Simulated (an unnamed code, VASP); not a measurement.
**ZrH: VASP beside the unnamed code**

```
Zr H
1.0
     3.24279    0.00000    0.00000
     0.00000    3.24279    0.00000
     0.00000    0.00000    4.94800
Zr H
2 2
Cartesian
  1.6441 0.0260 2.4311
  -0.0202 1.5571 -0.0141
  -0.0141 -0.0038 1.2875
  -0.0455 -0.0177 3.7297
```

Change from the starting cell: atoms moved at random, drawn with an rms of 0.05 Å.

Alike in both runs: task single point; functional PBE; k mesh 8 × 8 × 6; occupations fermi-dirac, width 0.05 eV; no spin polarisation.

|  | VASP | unnamed code |
| --- | --- | --- |
| version | VASP 6.6.1 | unnamed code |
| potentials or method | VASP PAW PBE potentials, release 64 (Zr_sv, H) | unnamed-code PAW |
| plane-wave cutoff (eV) | 520 | 420 |
| valence electrons in the cell | 26 | 26 |

|  | VASP | unnamed code | unnamed code less VASP |
| --- | --- | --- | --- |
| gap on the k mesh at the Fermi level (eV) | none | none | - |
| pressure (GPa) | 1.4 | 1.4 | +0.01 |
| largest component of the traceless stress (GPa) | 1.17 | 1.17 | +0.002 |
| rms of the force components (eV/Å) | 0.325 | 0.325 | 0.0000 |

Atom by atom the forces differ by 0.000 eV/Å (rms over components). A gap of «none» marks a metal or a gap that the smearing closes.

Time and hardware:

|  | VASP | unnamed code |
| --- | --- | --- |
| wall time | not given | 5 s |
| run on | 1 core | 2 threads |
| processor | Intel Xeon Platinum 8488C (Sapphire Rapids) | Intel Xeon Platinum 8375C (Ice Lake) |
| launch command | `mpirun -np 1 vasp_std > vasp.out` | `dft run input.yaml --threads 2 --pin off --max-ram 5120MiB --backend cpu --events-out ev --progress --plain --runs-dir out` |

Each time is that of a single run on a host shared with other jobs, which can slow it. A time includes anything else that the run computed. The unnamed code was a development build.
